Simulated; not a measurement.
TaSi2 on a mismatched substrate

Computed with DFT r2SCAN, scalar-relativistic, plane waves, PAW. (500 eV cutoff, 12×12×6 k-mesh, Gaussian smearing of 0.10 eV, no spin polarisation)

The relaxed crystal:

```
Ta Si
1.0
     4.77997    0.00000    0.00000
    -2.38998    4.13957    0.00000
     0.00000    0.00000    6.55476
Ta Si
3 6
Direct
  0.50000 0.00000 0.00000
  0.50000 0.50000 0.66667
  0.00000 0.50000 0.33333
  0.15827 0.31655 0.00000
  0.84173 0.15827 0.66667
  0.68345 0.84173 0.33333
  0.84173 0.68345 0.00000
  0.15827 0.84173 0.66667
  0.31655 0.15827 0.33333
```

The a-b plane is strained alike in both directions, as on a substrate, while c and the atoms relax within the symmetry that the strain leaves. Stress is positive in compression; energies are free energies at the smearing used, per atom. In a metal the modulus and the response of c depend on the k mesh and the smearing, and in simple metals such as Al they can be off by tens of per cent.

Spin–orbit coupling is left out, which can shift energies with elements as heavy as these.

| strain (%) | c (Å) | σ in plane (GPa) | ΔE (meV/atom) |
| --- | --- | --- | --- |
| -4.0 | 6.6857 | 19.54 | 65.37 |
| -2.0 | 6.6129 | 9.00 | 15.53 |
| +0.0 | 6.5548 | -0.03 | 0.00 |
| +2.0 | 6.5049 | -7.55 | 14.10 |
| +4.0 | 6.4646 | -13.88 | 53.84 |

Problem. Get the biaxial modulus twice, from the stresses and from the energies of the innermost pair.

Solution. From stress: M = −Δσ/Δε = (9.00 − (-7.55)) / 0.040 = 414 GPa. Two in-plane directions each store σε/2, so the energy density is Mε²: M = (mean ΔE)/(V ε²) = 14.81 meV / (14.411 Å³ × 0.020²) × 0.16022 GPa Å³/meV = 412 GPa. The two agree.

Problem. How well does Mε², with M from the stresses, predict the outermost points?

Solution. 59.5 meV predicted against 65.4 computed at -4.0 %; 59.5 meV predicted against 53.8 computed at +4.0 %. Compression costs more than stretching, the usual sign of bonds that stiffen as they shorten.

Problem. How does c respond, and up to what thickness can a film with 1 % or 2 % misfit stay coherent on a thick substrate?

Solution. c answers with ε_c = −0.41 ε. In an isotropic solid that ratio is 2ν/(1 − ν), so ν = r/(2 + r) = 0.17. A film of thickness h stores Mε²h per area, 41.4 mJ/m² per nm at 1 %. The Matthews–Blakeslee balance for pure edge misfit dislocations, h = b/(8πf(1 + ν)) × (ln(h/b) + 1), with b taken as the in-plane vector a = 4.78 Å, solved by iteration, gives 5.6 nm at f = 1 % and 2.0 nm at 2 %. This is an isotropic estimate in which the moduli cancel; the real Burgers vector, glide system, anisotropy and slow kinetics can shift it by a factor of a few, mostly upward.

TaSi2 strongly resists in-plane strain, and c offsets only part of the imposed area change, so the cell still gains volume when stretched and loses it when compressed. This fits a metal whose cohesion rests largely on directional Ta 5d–Si 3p bonds. In the C40 structure, in-plane strain directly loads the Ta–Si network within the hexagonal layers, while the bonds between layers probably accommodate part of it through changes in angle, which would keep the response of c modest.

The anharmonicity is regular: from the compressed to the stretched end, each successive step changes both the stress and c by less, as expected when orbital overlap weakens and short-range repulsion fades. Tensile stress is nevertheless still rising at +4.0 %, so the ideal strength has not been reached along this path. For a hexagonal crystal the response of c fixes only the ratio of C13 to C33, so the Poisson ratio derived from it is an effective value that leaves the in-plane contraction under uniaxial load undetermined.

Wall-clock times with 9 atoms in the input, where recorded: r2SCAN single point, 23 s on 2 threads of Intel Xeon Platinum 8375C (Ice Lake); r2SCAN cell relaxation (4 runs), 6 to 6.7 min each on 2 threads of AMD EPYC (Zen 3). Launch command: `dft run input.yaml --threads 2 --pin off --max-ram 5120MiB --backend cpu --events-out ev --progress --plain --runs-dir out`. The times give a sense of scale, and aren't a controlled comparison. The hosts were shared, so the times are rough. The program was a development build.
